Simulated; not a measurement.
# CuF2 (P4/mmm): notebook

One crystal, CuF2, is run at these levels: PBEsol; tasks: relaxation of cell and atoms.

Program: an electronic-structure code. These are calculated values, not measurements. Logs are shortened: lines on timing, memory, paths and dates and some standing lists are left out, and cuts for length are marked.

## Step 1: Starting point

Symmetry: P4/mmm, No. 123, tetragonal system. Conventional cell: a = 3.747 Å, b = 3.747 Å, c = 3.607 Å, α = 90.00°, β = 90.00°, γ = 90.00°. Cu (site symmetry 4/mmm) has 4 F at 1.87 Å as nearest neighbours. F (site symmetry mmm) is surrounded by 2 Cu at 1.87 Å.

The cell comes from a database or a generator and needn't be the stable form of this composition.

## Step 2: Relaxation of cell and atoms, PBEsol

Input file input.yaml:

```yaml
crystal:
  lattice:
    - [3.747011, 0.0, 0.0]
    - [0.0, 3.747011, 0.0]
    - [0.0, 0.0, 3.607305]
  atoms:
    - { symbol: Cu, position: [0.0, 0.0, 0.0] }
    - { symbol: F, position: [0.0, 0.5, 0.0] }
    - { symbol: F, position: [0.5, 0.0, 0.0] }
hamiltonian:
  xc: pbesol
  pseudopotentials: { kind: paw }
kpoints:
  mp_grid: { grid: [7, 7, 7] }
scf:
  occupations: { method: fermi_dirac, width: 0.05 }
output:
  forces: true
  stress: true
  eigenvalues: true
  write_density: true
  write_potential: true
  elf: true
  volumetric_format: npy
relax:
  f_tol: 0.01
  max_steps: 40
  cell: { stress_tol: 0.05 }
```

Potentials or basis: built-in PAW.

Command:

```
dft run input.yaml --threads 2 --pin off --max-ram 5632MiB --backend cpu --events-out ev --progress --plain --runs-dir out
```

Standard output:

```text
Warning: RAYON_NUM_THREADS=2 ignored (pool sized by the plan → 2); use --threads N
Engine: dft, x86_64-unknown-linux-gnu
Pseudopotentials: kind: paw
Pseudopotential: Cu, paw, valence charge 19, recommended cutoff 420 eV (normal), Cu.paw
Pseudopotential: F, paw, valence charge 7, recommended cutoff 420 eV (normal), F.paw
Functional definition: PBEsol
  exchange = pbesol_x
  correlation = pbesol_c
Crystal: 3 atoms, lattice volume = 50.647 Å³
Basis set: ecut = 420 eV, 989 PW (Γ), exchange–correlation on 54×54×50 points (8 copies of the dense FFT grid, shifted against one another)
Bands: 21, of which v1, the nominal top of the filled ones, is band 17 counted from 1 (16 counted from 0)
Symmetry: 16 space group operations
Space group: P4/mmm (ITA 123), of the structure as read, at distance tolerance 3.7e-5 Å
k-points: 40 of 343
Non-local potential: Cu, projectors of the file, l = 0: 3, l = 1: 2, l = 2: 3, l = 3: 1
Non-local potential: F, projectors of the file, l = 0: 2, l = 1: 2, l = 2: 1
PAW form: soft (Blöchl's): semilocal exchange-correlation on the pseudo side does not see the compensation charge
PAW frozen core: Cu, regenerated for the run's functional, and the local potential with it (the file was generated under x = pbe(κ = 0.804, μ = 0.2195149727645171), c = pbe(β = 0.06672455060314922))
PAW frozen core: F, regenerated for the run's functional, and the local potential with it (the file was generated under x = pbe(κ = 0.804, μ = 0.2195149727645171), c = pbe(β = 0.06672455060314922))
PAW one-centre angular grid: Cu, 590 points (default); XC on 64 Gauss nodes
PAW one-centre angular grid: F, 110 points (default); XC on 64 Gauss nodes
Initial density: superposition of atomic densities (neutral atoms: chi_scale 0, normalization atom), corrected by the library's trained network
Initial wavefunctions: pseudopotential atomic-orbital guess
Functional: x = pbesol(κ = 0.804, μ = 0.12345679012345678), c = pbesol(β = 0.046)
SCF iter   1: F=—  HF=-8188.082351 eV  |F-HF|=—  |Δ(HF+E_count)|=         —  Δρ=1.31e-2  dr2=4.73e-2  ethr=1.77e-3  ⟨swp⟩=5.7  Hψ=3951  notcnv=0
preconditioner: auto → LDOS  [insulator: Δε(μ)=0.192 eV  Ē_g=14.507 eV  σ=0.050 eV  W_gap=0.74  n_scr=18 (ndim 8)  ℏωp=26.1 eV  f_vac=0.387  D(μ)=0.88/eV (n_scr^D=6)  ε∞_Penn≈4.2  β→1.0]
SCF iter   2: F=—  HF=-8188.107158 eV  |F-HF|=—  |Δ(HF+E_count)|=   2.48e-2  Δρ=1.99e-2  dr2=1.05e-1  ethr=1.43e-4  ⟨swp⟩=2.8  Hψ=2041  notcnv=0  defer=4
SCF iter   3: F=—  HF=-8188.068563 eV  |F-HF|=—  |Δ(HF+E_count)|=   3.86e-2  Δρ=2.41e-3  dr2=1.43e-3  ethr=1.43e-4  ⟨swp⟩=2.4  Hψ=1663  notcnv=0  defer=4
SCF iter   4: F=—  HF=-8188.068196 eV  |F-HF|=—  |Δ(HF+E_count)|=   3.67e-4  Δρ=3.73e-4  dr2=4.42e-5  ethr=4.33e-6  ⟨swp⟩=2.0  Hψ=1654  notcnv=0  defer=4
SCF iter   5: F=—  HF=-8188.068267 eV  |F-HF|=—  |Δ(HF+E_count)|=   7.03e-5  Δρ=7.20e-5  dr2=1.62e-6  ethr=1.34e-7  ⟨swp⟩=2.4  Hψ=1316  notcnv=0  defer=4
SCF iter   6: F=-8188.068267 eV  HF=-8188.068267 eV  |F-HF|=1.93e-8  |Δ(HF+E_count)|=   3.81e-7  Δρ=1.03e-5  dr2=3.37e-8  ethr=3.03e-10  ⟨swp⟩=6.8  Hψ=5453  notcnv=0
SCF 1 converged in 6 iterations: F = -8188.068267 eV  dr2 = 3.37e-8
relax step   1: F+E_penalty+E_count = -8188.06826699 eV  Δ(F+E_penalty+E_count) = +0.000e0 eV  max|allowed force component| = 9.940e-29 eV/Å  Δτ_max = 0.0000 Å  P = -3.082 GPa  Ω = 50.647 Å³  (6 SCF iters, dr2 threshold 1.00e-7 eV, accepted)
Crystal: 3 atoms, lattice volume = 50.059 Å³
Initial density: handed on by an earlier stage of this run
Initial wavefunctions: those handed on with the density
iter 1 solved again at ethr=1.31e-6 eV; its pass at ethr=3.10e-3 eV (dr2=4.34e-4 eV) is discarded
SCF iter   1: F=—  HF=-8188.083826 eV  |F-HF|=—  |Δ(HF+E_count)|=         —  Δρ=9.26e-4  dr2=4.27e-4  ethr=1.31e-6  ⟨swp⟩=1.1  Hψ=4372  notcnv=0
preconditioner: auto → LDOS  [insulator: Δε(μ)=0.206 eV  Ē_g=14.719 eV  σ=0.050 eV  W_gap=0.77  n_scr=18 (ndim 8)  ℏωp=26.2 eV  f_vac=0.385  D(μ)=0.81/eV (n_scr^D=4)  ε∞_Penn≈4.2  β→1.0]
SCF iter   2: F=—  HF=-8188.083812 eV  |F-HF|=—  |Δ(HF+E_count)|=   1.47e-5  Δρ=1.08e-3  dr2=2.99e-4  ethr=1.29e-6  ⟨swp⟩=2.0  Hψ=1377  notcnv=0
[... 125 lines left out ...]
relax step  12: F+E_penalty+E_count = -8188.09076573 eV  Δ(F+E_penalty+E_count) = -8.650e-4 eV  max|allowed force component| = 2.120e-30 eV/Å  Δτ_max = 0.0000 Å  P = +0.011 GPa  Ω = 48.602 Å³  energy of the carried Pulay correction = +8.305e-4 eV  (6 SCF iters, dr2 threshold 7.71e-9 eV, accepted)
iter 1 solved again at ethr=8.63e-8 eV; its pass at ethr=3.10e-3 eV (dr2=2.85e-5 eV) is discarded
SCF iter   1: F=—  HF=-8188.090025 eV  |F-HF|=—  |Δ(HF+E_count)|=         —  Δρ=6.10e-5  dr2=2.61e-7  ethr=8.63e-8  ⟨swp⟩=3.0  Hψ=6059  notcnv=0
preconditioner: auto → Resta (q_TF=auto, 2.558 Å⁻¹)  ε∞=4.2  [insulator: Δε(μ)=0.212 eV  Ē_g=14.905 eV  σ=0.050 eV  W_gap=0.78  n_scr=18 (ndim 8)  ℏωp=26.6 eV  f_vac=0.376  D(μ)=0.77/eV (n_scr^D=0)  ε∞_Penn≈4.2]
SCF iter   2: F=—  HF=-8188.089830 eV  |F-HF|=—  |Δ(HF+E_count)|=   1.94e-4  Δρ=2.91e-5  dr2=6.67e-8  ethr=7.91e-10  ⟨swp⟩=2.8  Hψ=1555  notcnv=0
SCF iter   3: F=—  HF=-8188.089831 eV  |F-HF|=—  |Δ(HF+E_count)|=   1.20e-7  Δρ=1.55e-5  dr2=4.72e-8  ethr=2.02e-10  ⟨swp⟩=2.0  Hψ=1464  notcnv=0
SCF iter   4: F=—  HF=-8188.089831 eV  |F-HF|=—  |Δ(HF+E_count)|=   7.11e-9  Δρ=4.87e-6  dr2=5.13e-9  ethr=1.43e-10  ⟨swp⟩=2.0  Hψ=1463  notcnv=0
[... 72 lines left out ...]
SCF iter   5: F=—  HF=-8188.090817 eV  |F-HF|=—  |Δ(HF+E_count)|=   3.32e-6  Δρ=1.56e-5  dr2=7.52e-8  ethr=1.57e-9  ⟨swp⟩=2.0  Hψ=1064  notcnv=0
SCF iter   6: F=-8188.090817 eV  HF=-8188.090817 eV  |F-HF|=1.44e-10  |Δ(HF+E_count)|=   3.83e-8  Δρ=1.75e-6  dr2=7.96e-10  ethr=1.92e-11  ⟨swp⟩=5.8  Hψ=4842  notcnv=0
SCF 19 converged in 6 iterations: F = -8188.090817 eV  dr2 = 7.96e-10
relax step  19: F+E_penalty+E_count = -8188.09081744 eV  Δ(F+E_penalty+E_count) = -7.263e-4 eV  max|allowed force component| = 2.136e-30 eV/Å  Δτ_max = 0.0000 Å  P = -0.013 GPa  Ω = 48.043 Å³  energy of the carried Pulay correction = +6.917e-4 eV  (6 SCF iters, dr2 threshold 6.34e-9 eV, accepted)
iter 1 solved again at ethr=7.88e-8 eV; its pass at ethr=3.10e-3 eV (dr2=2.60e-5 eV) is discarded
SCF iter   1: F=—  HF=-8188.090319 eV  |F-HF|=—  |Δ(HF+E_count)|=         —  Δρ=4.94e-5  dr2=1.65e-7  ethr=7.88e-8  ⟨swp⟩=3.0  Hψ=6030  notcnv=0
preconditioner: auto → LDOS  [insulator: Δε(μ)=0.205 eV  Ē_g=14.947 eV  σ=0.050 eV  W_gap=0.77  n_scr=18 (ndim 8)  ℏωp=26.8 eV  f_vac=0.367  D(μ)=0.80/eV (n_scr^D=4)  ε∞_Penn≈4.2  β→1.0]
SCF iter   2: F=—  HF=-8188.090103 eV  |F-HF|=—  |Δ(HF+E_count)|=   2.16e-4  Δρ=2.42e-5  dr2=9.79e-8  ethr=5.00e-10  ⟨swp⟩=3.0  Hψ=1579  notcnv=0
SCF iter   3: F=—  HF=-8188.090103 eV  |F-HF|=—  |Δ(HF+E_count)|=   1.75e-8  Δρ=7.41e-6  dr2=1.32e-8  ethr=2.97e-10  ⟨swp⟩=2.0  Hψ=1462  notcnv=0
SCF iter   4: F=—  HF=-8188.090103 eV  |F-HF|=—  |Δ(HF+E_count)|=   2.98e-9  Δρ=2.54e-6  dr2=1.85e-9  ethr=3.99e-11  ⟨swp⟩=2.0  Hψ=1093  notcnv=0
SCF iter   5: F=—  HF=-8188.090103 eV  |F-HF|=—  |Δ(HF+E_count)|=  9.10e-10  Δρ=2.97e-6  dr2=2.27e-9  ethr=5.61e-12  ⟨swp⟩=2.0  Hψ=1464  notcnv=0
SCF iter   6: F=—  HF=-8188.090103 eV  |F-HF|=—  |Δ(HF+E_count)|=  7.71e-10  Δρ=4.87e-7  dr2=6.92e-11  ethr=5.61e-12  ⟨swp⟩=2.1  Hψ=1291  notcnv=0
SCF iter   7: F=-8188.090103 eV  HF=-8188.090103 eV  |F-HF|=2.73e-12  |Δ(HF+E_count)|=  9.28e-11  Δρ=8.36e-8  dr2=1.54e-12  ethr=1.00e-12  ⟨swp⟩=5.0  Hψ=3522  notcnv=0
SCF 20 converged in 7 iterations: F = -8188.090103 eV  dr2 = 1.54e-12
relax step  20: F+E_penalty+E_count = -8188.09010319 eV  Δ(F+E_penalty+E_count) = +7.143e-4 eV  max|allowed force component| = 6.294e-30 eV/Å  Δτ_max = 0.0000 Å  P = -0.027 GPa  Ω = 48.043 Å³  stress off target by 4.87e-2 GPa  SCF on the basis re-selected at this cell (its energy is not comparable with the rows above)  (7 SCF iters)
basis re-selected at this cell: Δ(F+E_penalty+E_count) = +7.143e-4 eV, ΔP = -0.014 GPa vs the last step (what re-selecting the basis moved, of the pressure what is left beyond the Pulay correction that the steps carried, after the strain that the cell walked since its last selection, with what the two solves' SCF thresholds leave and, on support functions, any second-order correction that the steps lacked; it is no measure of the basis error at this ecutwfc). This SCF's stress stands 4.87e-2 GPa from its target on what of the cell is left free (relax.cell.stress_tol is 5.00e-2 GPa) and its largest allowed force component is 6.29e-30 eV/Å (relax.f_tol is 1.00e-2 eV/Å): within both
SCF converged after 7 iterations
Free energy (F): -8188.090103 eV
Harris-Foulkes:  -8188.090103 eV  (|F-HF|=2.73e-12)
Internal energy: -8188.082453 eV  (E = F + TS)
E sigma→0 (E₀):  -8188.086278 eV
Entropy (-TS):   -0.007650 eV (-2.550 meV/atom)
Fermi energy:    2.192702 eV
--- Per-component energies (eV) ---
  E_band       = -717.111073
  E_kinetic    = 705.890313
  E_local      = -7590.160659  (includes V_loc(G=0)·N_el)
  E_nonlocal   = 541.086679
  E_hartree    = 3258.407170
  E_xc         = -242.659077
  E_vxc        = -313.350661  (∫ρ·V_xc dr)
  E_paw        = -2012.061528  (= ΣΔE_a)
  E_vpaw       = -577.395060  (= ΣTr[D̂ρ^β])
  E_aug_tail   = 0.004085  (compensation charges beyond the density's cutoff)
  E_ewald      = -2848.880524
  E_core_change = 0.291087  (= ΣΔE_core)
  E_smearing   = -0.007650  (= −TS)
  E_closure    = -0.000000  (closes the sum)
  Σ components = -8188.090103   (vs F -8188.090103, Δ=0.00e0)
--- Forces (eV/Å), atoms counted from 1 ---
  atom   1  Cu     0.00000000     0.00000000     0.00000000
  atom   2  F     -0.00000000    -0.00000000     0.00000000
  atom   3  F     -0.00000000    -0.00000000     0.00000000
  max |Σ_I F_I| component: 9.52e-30 eV/Å
--- Stress (GPa, compression-positive) ---
       -0.015814       0.000000       0.000000
        0.000000      -0.015814       0.000000
        0.000000       0.000000      -0.048685
  P = ⅓ Tr σ = -0.0268 GPa (-0.268 kbar)
--- Band table (eV; the first three rows and the last of 40) ---
  k-point 0: bands = ["-109.4498", "-67.2100", "-67.2100", "-66.5111", "-20.4924", "-19.7120", "-3.1428", "-3.1428", "-1.3102", "-0.4138", "-0.3288", "-0.3288", "0.1146", "0.3949", "0.5395", "0.5395", "0.6621", "5.3913", "13.0963", "15.6995", "16.4765"]
  k-point 1: bands = ["-109.4498", "-67.2100", "-67.2100", "-66.5112", "-20.4855", "-19.7085", "-3.1308", "-3.1308", "-1.4887", "-0.4632", "-0.3242", "-0.3242", "0.1162", "0.5164", "0.5224", "0.5224", "0.6624", "5.6808", "13.0773", "14.1809", "16.5361"]
  k-point 2: bands = ["-109.4498", "-67.2100", "-67.2100", "-66.5115", "-20.4698", "-19.7004", "-3.1027", "-3.1027", "-1.8249", "-0.5729", "-0.3134", "-0.3134", "0.1198", "0.4836", "0.4836", "0.6629", "0.7327", "6.5007", "11.4347", "14.3341", "16.6886"]
  k-point 39: bands = ["-109.4497", "-67.2107", "-67.2107", "-66.5116", "-19.9086", "-19.8688", "-5.0795", "-4.2188", "-2.9966", "-1.9793", "-1.9317", "0.3793", "1.2227", "1.5299", "1.5324", "1.5620", "3.8351", "8.0665", "12.9602", "13.4402", "14.6431"]
--- Relaxed structure (13 steps of the walk, 13 accepted, 7 SCFs on fresh bases) ---
  F+E_penalty+E_count = -8188.09010319 eV   max|allowed force component| = 6.294e-30 eV/Å   (the final SCF, on the basis selected at the relaxed cell)
  cell:  # Å, volume = 48.0426 Å³
    - [3.6931526576070337, 9.62286897117073e-34, 0.0]
    - [1.820954619247668e-34, 3.6931526576070337, 0.0]
    - [0.0, 0.0, 3.52234708479326]
  atoms:
    - { symbol: Cu, position: [1.3707121797063895e-34, 5.996766563056919e-35, 0.0] }
    - { symbol: F, position: [-2.7420249524810546e-34, 0.5, 0.0] }
    - { symbol: F, position: [0.5, -1.7146646160917518e-35, 0.0] }
```

It used 100 s of CPU time on 2 threads of Intel(R) Xeon(R) Processor @ 2.50GHz (Skylake/Cascade Lake), with other jobs on the host, which was overloaded at the time.

What came out:

| Quantity | Value |
| --- | --- |
| Free energy | -8188.0901 eV |
| Relaxed volume | 16.01 Å³/atom |
| Relaxed cell | a = 3.693 Å, b = 3.693 Å, c = 3.522 Å, α = 90.00°, β = 90.00°, γ = 90.00° |
| Space group after relaxing (to 0.05 Å) | P4/mmm (No. 123) |
| Energy gained by relaxing | 7.3 meV/atom |
| Ionic steps | 20 |
| Pressure after relaxing | 0.0 GPa |
| Band gap on the k mesh | none (metal or under the smearing width) |

The path:
```tsv
step	energy change (eV)	largest force (eV/Å)	volume (Å³)
1	0.0000	0.0000	50.65
2	-0.0155	0.0000	50.06
3	-0.0253	0.0000	49.28
4	-0.0248	0.0000	49.41
5	-0.0215	0.0000	49.41
6	-0.0222	0.0000	49.24
7	-0.0226	0.0000	49.14
8	-0.0215	0.0000	49.14
9	-0.0224	0.0000	48.92
10	-0.0228	0.0000	48.82
11	-0.0216	0.0000	48.82
12	-0.0225	0.0000	48.60
13	-0.0216	0.0000	48.60
14	-0.0220	0.0000	48.50
15	-0.0223	0.0000	48.41
16	-0.0218	0.0000	48.41
17	-0.0226	0.0000	48.22
18	-0.0218	0.0000	48.22
19	-0.0226	0.0000	48.04
20	-0.0218	0.0000	48.04
```

Final structure:
```
CELL_PARAMETERS angstrom
3.69315 0.00000 0.00000
0.00000 3.69315 0.00000
0.00000 0.00000 3.52235
ATOMIC_POSITIONS crystal
Cu 0.00000 0.00000 0.00000
F 0.00000 0.50000 0.00000
F 0.50000 0.00000 0.00000
```

Caveat: the plane-wave basis is chosen anew once the cell has moved, so the energies of steps on either side of that aren't comparable; the pressure holds a Pulay correction of +0.6 GPa for the finite cutoff; an odd number of electrons without spin polarisation forces a metal; a magnetic or distorted state may lie lower; the run has no spin polarisation; semilocal functionals often make such compounds metallic where correlation or magnetic order opens a gap, which also shifts bond lengths; the PAW data sets come from PBE, with cores solved anew for the run's functional, which leaves a small shift of forces and pressure.

(Continued in part 2 of 2.)
